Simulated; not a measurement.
The system is CuO.

```
CELL_PARAMETERS angstrom
2.34185 -1.71130 0.00000
-1.49182 -1.71130 -5.05787
2.34185 5.13390 0.00000
ATOMIC_POSITIONS crystal
Cu 0.32133 0.95658 0.29054
Cu 0.67867 0.04342 0.70946
Cu 0.32256 0.52186 0.68365
Cu 0.67744 0.47814 0.31635
O 0.41767 0.70732 0.00990
O 0.41393 0.79268 0.65850
O 0.22494 0.34817 0.07342
O 0.94346 0.15183 0.25818
```

Base run:

- Program: an electronic-structure code
- Functional: PBE
- Potentials or basis: built-in PAW
- Cutoff: 500 eV
- Density cutoff: 2000 eV
- k mesh: 9 × 5 × 5
- Occupations: fermi-dirac, width 0.05 eV
- Spin: no spin polarisation

Its results: band gap on the k mesh none (metal or under the smearing width); pressure 55.8 GPa; largest force 16.290 eV/Å.

Q: The run is repeated on the same cell with these changes: functional from PBE to r2SCAN; cutoff from 500 eV to 500 eV (not typed: the program's choice for these potentials); hubbard terms from none to Cu d U = 4.5 eV; hubbard projectors from none to ortho-atomic (the default). What comes out?

A: Band gap on the k mesh none (metal or under the smearing width); pressure 52.0 GPa; largest force 16.800 eV/Å.

Several settings changed at once, so the effect can't be laid on one alone.

Caveats: the pressure on the cell as given is tens of GPa; the run has no spin polarisation; forces of over 1 eV/Å show positions far from the minimum, so gaps and moduli don't describe the material at rest; semilocal functionals often make such compounds metallic where correlation or magnetic order opens a gap, which also shifts bond lengths (some runs); U without spin polarisation on a metal has little footing (some runs); the PAW data sets come from PBE, with cores solved anew for the run's functional, which leaves a small shift of forces and pressure (some runs).

Wall-clock times with 8 atoms in the input: PBE single point, 25 s; r2SCAN+U band structure, 77 s. They ran on 4 threads of AMD EPYC 7R43 (Zen 3). Launch command: `dft run input.yaml --threads 4 --pin off --max-ram 11264MiB --backend cpu --events-out ev --progress --plain --runs-dir out`. The times give a sense of scale, and aren't a controlled comparison. The hosts were shared with other jobs. The program was a development build.
